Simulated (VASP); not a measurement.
SiO2 (Quartz): relaxation of cell and atoms with PBEsol

The system is SiO2 (Quartz).

```
Si O
1.0
     4.94926    0.00000    0.00000
    -2.47463    4.28619    0.00000
     0.00000    0.00000    5.44460
Si O
3 6
Direct
  0.53020 0.00000 0.33333
  0.00000 0.53020 0.66667
  0.46980 0.46980 0.00000
  0.14507 0.41281 0.88151
  0.58719 0.73227 0.21485
  0.26773 0.85493 0.54818
  0.41281 0.14507 0.11849
  0.73227 0.58719 0.78515
  0.85493 0.26773 0.45182
```

| Item | Value |
| --- | --- |
| Program | VASP 6.6.1 |
| Task | relaxation of cell and atoms |
| Functional | PBEsol |
| Potentials or basis | VASP PAW PBE potentials, release 64 (Si, O) |
| Cutoff | 600 eV |
| k mesh | 6 × 6 × 5 |
| Occupations | gaussian, width 0.03 eV |
| Spin | no spin polarisation |
| Further INCAR settings | ALGO = Normal; EDIFF = 1e-07; IBRION = 2; EDIFFG = -0.005; NSW = 90; ISIF = 3 |

```
Energy gained by relaxing    : 0.0 meV/atom
Ionic steps                  : 3
Pressure after relaxing      : 0.0 GPa
Largest force after relaxing : 0.005 eV/Å
Band gap on the k mesh       : 5.71 eV, indirect (least direct gap 6.02 eV)
```

Forces on the atoms (eV/Å):
```
Si   0.002  0.000  0.000
Si  -0.001  0.002  0.000
Si  -0.001 -0.002  0.000
O    0.002 -0.004  0.001
O    0.003  0.004  0.001
O   -0.005  0.001  0.001
O   -0.005 -0.001 -0.001
O    0.002  0.004 -0.001
O    0.003 -0.004 -0.001
```

Final structure:
```
Si O
1.0
     4.94929    0.00000    0.00000
    -2.47465    4.28621    0.00000
     0.00000    0.00000    5.44439
Si O
3 6
Cartesian
  0.1494 4.2862 1.8148
  -1.3120 2.2725 3.6296
  1.1626 2.0138 0.0000
  -0.3036 1.7693 4.7992
  1.0942 3.1386 1.1696
  -0.7906 3.6645 2.9844
  1.6841 0.6217 0.6452
  2.1710 2.5169 4.2748
  3.5688 1.1476 2.4600
```

Levels at points of the mesh, in eV from the valence-band top:
```
           k point  band 20  band 21  band 22  band 23  band 24  band 25  band 26  band 27  band 28  band 29
(0.00, 0.00, 0.00)    -1.00    -1.00    -0.69    -0.31    -0.31     5.71     9.03     9.03     9.49     9.49
(0.50, 0.00, 0.00)    -1.09    -1.02    -0.76    -0.27    -0.04     7.94     8.71     9.39     9.42    10.26
```

Wall time 41 s on 4 MPI ranks on Intel(R) Xeon(R) Platinum 8488C (Sapphire Rapids), on a shared host, peak memory 0.3 GiB a rank.

Caveat: the PAW data sets were made with another functional, which shifts forces and pressure a little; an odd mesh through Γ misses points on the zone boundary, where band edges often lie.
